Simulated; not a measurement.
# Pt12CSO: reference runs

How does Pt12CSO come out in PBE? The cell is run as given.

Everything below comes from runs of the program. Logs are shortened: lines on timing, memory, paths and dates and some standing lists are left out, and cuts for length are marked.

**1. The cell of the first run**

The cell holds a slab with vacuum, 15 atoms: a = 5.538 Å, b = 5.538 Å, c = 25.370 Å, α = 90.00°, β = 90.00°, γ = 120.00°.

**2. Single point, PBE**

input.yaml reads:

```yaml
crystal:
  lattice:
    - [5.5377774675, 0.0, 0.0]
    - [-2.7688887338, 4.7958559674, 0.0]
    - [0.0, 0.0, 25.3704763682]
  atoms:
    - { symbol: Pt, position: [0.3333333333, 0.1666666667, 0.3153271497] }
    - { symbol: Pt, position: [0.3333333333, 0.6666666667, 0.3153271497] }
    - { symbol: Pt, position: [0.8333333333, 0.1666666667, 0.3153271497] }
    - { symbol: Pt, position: [0.8333333333, 0.6666666667, 0.3153271497] }
    - { symbol: Pt, position: [0.6666666667, 0.3333333333, 0.4044381365] }
    - { symbol: Pt, position: [0.6666666667, 0.8333333333, 0.4044381365] }
    - { symbol: Pt, position: [0.1666666667, 0.3333333333, 0.4044381365] }
    - { symbol: Pt, position: [0.1666666667, 0.8333333333, 0.4044381365] }
    - { symbol: Pt, position: [0.0, 0.5, 0.4935491233] }
    - { symbol: Pt, position: [0.0, 0.0, 0.4935491233] }
    - { symbol: Pt, position: [0.5, 0.5, 0.4935491233] }
    - { symbol: Pt, position: [0.5, 0.0, 0.4935491233] }
    - { symbol: O, position: [0.5, 0.0, 0.7209354725] }
    - { symbol: C, position: [0.5, 0.0, 0.672158304] }
    - { symbol: S, position: [0.5, 0.0, 0.6086435329] }
hamiltonian:
  xc: pbe
  pseudopotentials: { kind: paw }
kpoints:
  mp_grid: { grid: [6, 6, 1] }
scf:
  occupations: { method: fermi_dirac, width: 0.05 }
output:
  forces: true
  eigenvalues: true
efield:
  axis: 3
  dipole_correction: true
  ramp_width: 0.04
```

Potentials or basis: built-in PAW.

Command:

```sh
dft run input.yaml --threads 4 --pin off --max-ram 11264MiB --backend cpu --events-out ev --progress --plain --runs-dir out
```

What it wrote:

```text
Warning: RAYON_NUM_THREADS=4 ignored (pool sized by the plan → 4); use --threads N
Engine: dft, aarch64-unknown-linux-gnu
Pseudopotentials: kind: paw
Pseudopotential: Pt, paw, valence charge 18, recommended cutoff 420 eV (normal), Pt.paw
Pseudopotential: O, paw, valence charge 6, recommended cutoff 420 eV (normal), O.paw
Pseudopotential: C, paw, valence charge 4, recommended cutoff 420 eV (normal), C.paw
Pseudopotential: S, paw, valence charge 6, recommended cutoff 420 eV (normal), S.paw
Functional definition: PBE
  parameter kappa = 0.804
  parameter beta = 0.06672455060314922
  exchange = pbe_x(kappa = kappa, mu = beta*pi^2/3)
  correlation = pbe_c(beta = beta)
Crystal: 15 atoms, lattice volume = 673.799 Å³
Basis set: ecut = 420 eV, 13201 PW (Γ), exchange–correlation on 80×80×360 points (8 copies of the dense FFT grid, shifted against one another)
Bands: 140, of which v1, the nominal top of the filled ones, is band 116 counted from 1 (115 counted from 0)
Symmetry: 6 space group operations
Space group: P3m1 (ITA 156), of the structure as read, at distance tolerance 8.8e-5 Å
k-points: 7 of 36 (time reversal used)
Non-local potential: Pt, projectors of the file, l = 0: 3, l = 1: 2, l = 2: 2, l = 3: 1
Non-local potential: O, projectors of the file, l = 0: 2, l = 1: 2, l = 2: 1
Non-local potential: C, projectors of the file, l = 0: 2, l = 1: 2, l = 2: 1
Non-local potential: S, projectors of the file, l = 0: 2, l = 1: 2, l = 2: 2
PAW form: soft (Blöchl's): semilocal exchange-correlation on the pseudo side does not see the compensation charge
[... 32 lines left out ...]
Work function:   Φ+ = 6.6724 eV   Φ− = 5.7830 eV
Levels:          The Fermi level and band energies are counted from a zero that moves with the ramp; work functions are not
--- Per-component energies (eV) ---
  E_band       = -6081.077739
  E_kinetic    = 8002.280527
  E_local      = -381027.558377  (includes V_loc(G=0)·N_el)
  E_nonlocal   = 2505.729612
  E_hartree    = 185912.704294
  E_xc         = -3347.257770
  E_vxc        = -3856.843408  (∫ρ·V_xc dr)
  E_paw        = -114305.683247  (= ΣΔE_a)
  E_vpaw       = -3510.436991  (= ΣTr[D̂ρ^β])
  E_aug_tail   = 0.004703  (compensation charges beyond the density's cutoff)
  E_efield     = 0.002288  (sawtooth field / dipole correction)
  E_vefield    = -19.722554  (∫n·V_field dr)
  E_ewald      = 150269.523581
  E_smearing   = -0.238502  (= −TS)
  E_closure    = -0.000000  (closes the sum)
  Σ components = -151990.492892   (vs F -151990.492892, Δ=0.00e0)
--- Forces (eV/Å), atoms counted from 1 ---
  atom   1  Pt    -0.00000626     0.00000362    -0.55526934
  atom   2  Pt     0.00000000    -0.00000723    -0.55526934
  atom   3  Pt     0.00000626     0.00000362    -0.55526934
  atom   4  Pt    -0.00000000     0.00000000    -0.57295860
  atom   5  Pt    -0.00000000     0.00680964    -0.04529529
  atom   6  Pt     0.00589732    -0.00340482    -0.04529529
  atom   7  Pt    -0.00000000     0.00000000     0.00297928
  atom   8  Pt    -0.00589732    -0.00340482    -0.04529529
  atom   9  Pt     0.00604654    -0.00349097     0.53003727
  atom  10  Pt    -0.00000000     0.00698194     0.53003727
  atom  11  Pt    -0.00604654    -0.00349097     0.53003727
  atom  12  Pt     0.00000000     0.00000000     0.54912967
  atom  13  O     -0.00000000    -0.00000000    -5.49722153
  atom  14  C      0.00000000    -0.00000000     3.94105955
  atom  15  S      0.00000000     0.00000000     1.78865011
  max |Σ_I F_I| component: 5.64e-5 eV/Å
--- Band table (eV; the first three rows and the last of 7) ---
  k-point 0: bands = ["-96.1136", "-96.0928", "-96.0889", "-96.0889", "-95.6532", "-95.6351", "-95.6127", "-95.6127", "-95.6117", "-95.6091", "-95.5943", "-95.5943", "-50.5363", "-50.5363", "-50.5344", "-50.3961", "-50.3543", "-50.3512", "-50.3512", "-50.2545", "-50.2545", "-50.2530", "-50.1606", "-50.1606", "-50.1379", "-50.1379", "-50.1335", "-50.0971", "-50.0971", "-50.0933", "-49.8661", "-49.8661", "-49.8631", "-49.8606", "-49.8606", "-49.8422", "-49.7726", "-49.7726", "-49.7667", "-49.7667", "-49.6803", "-49.6376", "-49.6045", "-49.6045", "-49.6032", "-49.5961", "-49.5815", "-49.5815", "-19.1125", "-12.1160", "-6.9285", "-5.4283", "-5.0440", "-4.6608", "-4.2980", "-4.2943", "-4.2943", "-4.0414", "-4.0264", "-4.0264", "-3.5924", "-3.5483", "-3.5483", "-3.5206", "-3.3709", "-3.3709", "-3.3355", "-2.6552", "-2.6552", "-1.8958", "-1.8958", "-1.8683", "-1.4800", "-1.4800", "-1.4747", "-1.3098", "-1.2332", "-1.2332", "-0.8666", "-0.8666", "-0.8083", "-0.7245", "-0.7245", "-0.7176", "-0.6210", "-0.6210", "-0.0745", "-0.0710", "-0.0710", "0.6301", "0.6301", "0.9270", "0.9270", "0.9417", "0.9417", "0.9477", "1.0488", "1.1624", "1.1624", "1.6382", "1.6382", "1.7474", "2.2057", "2.2057", "2.2158", "2.2243", "2.2564", "2.2564", "2.3670", "2.3670", "2.5714", "2.5714", "2.5739", "2.9495", "2.9495", "2.9560", "3.0070", "3.0070", "3.0135", "3.3231", "3.4881", "3.4881", "3.5065", "5.1847", "5.1847", "5.2406", "5.2871", "5.2871", "5.2918", "6.0328", "6.0328", "7.0130", "7.2661", "8.0013", "8.3905", "8.3906", "8.5462", "8.5786", "8.5786", "8.9367"]
  k-point 1: bands = ["-96.1120", "-96.0934", "-96.0898", "-96.0889", "-95.6528", "-95.6336", "-95.6140", "-95.6127", "-95.6119", "-95.6085", "-95.5953", "-95.5943", "-50.5228", "-50.5215", "-50.5112", "-50.3917", "-50.3529", "-50.3496", "-50.3485", "-50.2691", "-50.2681", "-50.2478", "-50.1866", "-50.1669", "-50.1246", "-50.1215", "-50.1121", "-50.0878", "-50.0851", "-50.0777", "-49.8795", "-49.8760", "-49.8744", "-49.8688", "-49.8561", "-49.8452", "-49.7970", "-49.7911", "-49.7786", "-49.7726", "-49.6783", "-49.6354", "-49.6056", "-49.6038", "-49.6025", "-49.5966", "-49.5833", "-49.5819", "-19.1124", "-12.1149", "-6.6845", "-5.3928", "-4.8306", "-4.4297", "-4.2881", "-4.1072", "-4.1023", "-3.9509", "-3.8740", "-3.8584", "-3.5629", "-3.4791", "-3.4468", "-3.4349", "-3.2368", "-3.1368", "-3.1223", "-2.6645", "-2.6572", "-1.8945", "-1.8780", "-1.8333", "-1.4523", "-1.3837", "-1.3804", "-1.3751", "-1.3284", "-1.1860", "-1.0547", "-0.9228", "-0.9213", "-0.7308", "-0.7059", "-0.6668", "-0.6526", "-0.4358", "-0.3044", "-0.1769", "-0.1744", "0.4759", "0.4931", "0.6763", "0.7455", "0.7954", "0.8472", "0.9022", "0.9466", "1.0048", "1.0501", "1.0906", "1.6379", "1.6775", "1.6953", "1.7018", "1.9049", "2.0078", "2.0154", "2.0971", "2.1977", "2.2113", "2.3383", "2.3517", "2.3572", "2.3753", "2.4472", "2.5595", "2.6645", "2.6910", "2.6966", "2.7309", "3.3154", "4.1795", "4.1849", "4.2864", "4.9494", "4.9828", "5.7083", "5.8803", "6.1075", "6.4191", "6.5863", "7.2756", "7.6359", "8.1845", "8.3751", "8.5670", "8.8374", "8.8750", "9.1032", "9.2273"]
  k-point 2: bands = ["-96.1080", "-96.0965", "-96.0908", "-96.0889", "-95.6519", "-95.6294", "-95.6181", "-95.6127", "-95.6120", "-95.6069", "-95.5977", "-95.5943", "-50.4897", "-50.4879", "-50.4442", "-50.3802", "-50.3554", "-50.3453", "-50.3434", "-50.3044", "-50.3028", "-50.2569", "-50.2308", "-50.1840", "-50.0930", "-50.0876", "-50.0638", "-50.0587", "-50.0467", "-50.0254", "-49.9135", "-49.9081", "-49.9069", "-49.8941", "-49.8635", "-49.8558", "-49.8402", "-49.8339", "-49.7951", "-49.7886", "-49.6745", "-49.6289", "-49.6104", "-49.6022", "-49.6009", "-49.5968", "-49.5871", "-49.5828", "-19.1123", "-12.1128", "-6.0130", "-5.3585", "-4.4529", "-4.2346", "-3.8380", "-3.7615", "-3.6459", "-3.6094", "-3.5502", "-3.4659", "-3.4210", "-3.3069", "-3.1214", "-3.1174", "-2.8978", "-2.6832", "-2.6628", "-2.5178", "-2.5102", "-1.9560", "-1.9404", "-1.9184", "-1.7337", "-1.6923", "-1.4360", "-1.4247", "-1.3155", "-1.2691", "-1.0734", "-1.0709", "-0.8888", "-0.6817", "-0.6435", "-0.5752", "-0.5583", "-0.5352", "-0.5200", "-0.4070", "-0.0536", "0.0395", "0.0964", "0.0978", "0.2006", "0.2740", "0.2968", "0.4092", "0.5672", "0.6131", "0.6171", "0.7630", "0.8176", "0.8544", "0.8708", "1.2848", "1.2932", "1.3049", "1.5195", "1.5706", "1.6030", "1.6926", "1.7082", "1.8240", "1.9550", "2.2060", "2.2321", "2.2544", "2.3934", "2.4521", "2.6387", "2.6490", "3.3847", "4.5234", "4.5298", "4.9380", "5.2396", "5.3126", "5.6098", "5.9574", "6.0278", "7.0501", "7.4067", "7.8954", "8.2345", "8.7282", "8.8030", "8.8907", "9.0275", "9.6004", "9.8760", "9.9184"]
  k-point 6: bands = ["-96.1021", "-96.0975", "-96.0975", "-96.0870", "-95.6513", "-95.6212", "-95.6212", "-95.6203", "-95.6095", "-95.6029", "-95.6029", "-95.5939", "-50.4258", "-50.4258", "-50.3806", "-50.3803", "-50.3790", "-50.3616", "-50.3577", "-50.3575", "-50.3339", "-50.2388", "-50.2388", "-50.2368", "-50.0305", "-50.0266", "-50.0264", "-50.0015", "-49.9871", "-49.9853", "-49.9801", "-49.9722", "-49.9714", "-49.9565", "-49.8462", "-49.8462", "-49.8454", "-49.8413", "-49.8409", "-49.8368", "-49.6719", "-49.6155", "-49.6142", "-49.6131", "-49.5967", "-49.5936", "-49.5933", "-49.5825", "-19.1121", "-12.1113", "-5.3763", "-4.5485", "-4.5422", "-4.5418", "-3.6761", "-3.2605", "-3.2585", "-3.1687", "-2.8736", "-2.7821", "-2.7736", "-2.7397", "-2.7384", "-2.7368", "-2.6824", "-2.6811", "-2.5207", "-2.5201", "-2.5078", "-2.1541", "-2.1496", "-1.9390", "-1.9317", "-1.9301", "-1.6678", "-1.6579", "-1.6537", "-1.3690", "-1.3660", "-1.3122", "-1.2412", "-1.2303", "-1.2245", "-1.1513", "-0.6689", "-0.6276", "-0.6098", "-0.5416", "-0.3603", "-0.3511", "-0.3495", "-0.3232", "-0.3011", "-0.2596", "0.2910", "0.3324", "0.4004", "0.6272", "0.6411", "0.6935", "0.7684", "0.9190", "0.9224", "0.9632", "1.1602", "1.1807", "1.1912", "1.7681", "1.7713", "1.7713", "1.9638", "1.9821", "1.9831", "1.9869", "1.9874", "2.1402", "2.1461", "2.1495", "2.1537", "2.3105", "2.3129", "2.3440", "4.6429", "4.6442", "4.6823", "5.8597", "5.8701", "7.4136", "7.4883", "7.6658", "7.7751", "8.0435", "8.0554", "8.9585", "9.3805", "9.3863", "9.4630", "9.7652", "9.8332", "10.1375"]
```

It took 25 s on 4 threads of Arm Neoverse V1, shared host; peak memory 2 GiB.

Results:

* Free energy: -151990.4929 eV
* Largest force: 5.497 eV/Å
* Band gap on the k mesh: none (metal or under the smearing width)
* Work function of the upper face: 6.67 eV
* Work function of the lower face: 5.78 eV
* Dipole across the slab: -0.131 e·Å

Forces in eV/Å, atoms in the order of the input:
```
Pt   0.000  0.000 -0.555
Pt   0.000  0.000 -0.555
Pt   0.000  0.000 -0.555
Pt   0.000  0.000 -0.573
Pt   0.000  0.007 -0.045
Pt   0.006 -0.003 -0.045
Pt   0.000  0.000  0.003
Pt  -0.006 -0.003 -0.045
Pt   0.006 -0.003  0.530
Pt   0.000  0.007  0.530
Pt  -0.006 -0.003  0.530
Pt   0.000  0.000  0.549
O    0.000  0.000 -5.497
C    0.000  0.000  3.941
S    0.000  0.000  1.789
```

The run has no spin-orbit coupling, so splittings on Pt are missing.
